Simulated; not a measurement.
SrC2:

```
Sr C
1.0
    -2.05715    2.05715    3.38300
     2.05715   -2.05715    3.38300
     2.05715    2.05715   -3.38300
Sr C
1 2
Cartesian
  0.0000 0.0000 0.0000
  0.0000 0.0000 3.9784
  0.0000 0.0000 2.7876
```

| Property | Result |
| --- | --- |
| Program | unnamed code |
| Task | relaxation of cell and atoms |
| Functional | r2SCAN |
| Dispersion | D3(BJ)-ATM |
| Potentials or basis | built-in PAW |
| Cutoff | 500 eV (not typed: the program's choice for these potentials) |
| k mesh | 9 × 9 × 9 |
| Occupations | fermi-dirac, width 0.05 eV |
| Spin | no spin polarisation |

At the start: volume 19.09 Å³/atom.

Task: How do energy, volume and symmetry change on relaxing?

Result: It ends after 6 steps and the volume is 18.86 Å³/atom (-1.2 %); space group I4/mmm (No. 139, to 0.05 Å).

The path:
| step | energy change (eV) | largest force (eV/Å) | volume (Å³) |
| --- | --- | --- | --- |
| 1 | 0.0000 | 5.9483 | 57.27 |
| 2 | -0.1546 | 0.3332 | 54.14 |
| 3 | -0.1744 | 0.0777 | 56.95 |
| 4 | -0.1749 | 0.0063 | 56.61 |
| 5 | -0.1749 | 0.0003 | 56.59 |
| 6 | -0.1748 | 0.0004 | 56.59 |

Final structure:
```
Sr C
1.0
    -2.04141    2.04141    3.39482
     2.04141   -2.04141    3.39482
     2.04141    2.04141   -3.39482
Sr C
1 2
Direct
  0.00000 0.00000 0.00000
  0.59222 0.59222 0.00000
  0.40778 0.40778 0.00000
```

Caveat: the plane-wave basis is chosen anew once the cell has moved, so the energies of steps on either side of that aren't comparable; the PAW data sets come from PBE, with cores solved anew for the run's functional, which leaves a small shift of forces and pressure.

The run behind this (3 atoms in its input) needed 37 s (wall time) on 2 threads of Arm Neoverse V1, with a peak memory of 0.59 GiB. Launch command: `dft run input.yaml --threads 2 --pin off --max-ram 5632MiB --backend cpu --events-out ev --progress --plain --runs-dir out`. The host was shared, so the time is rough. The program was a development build.
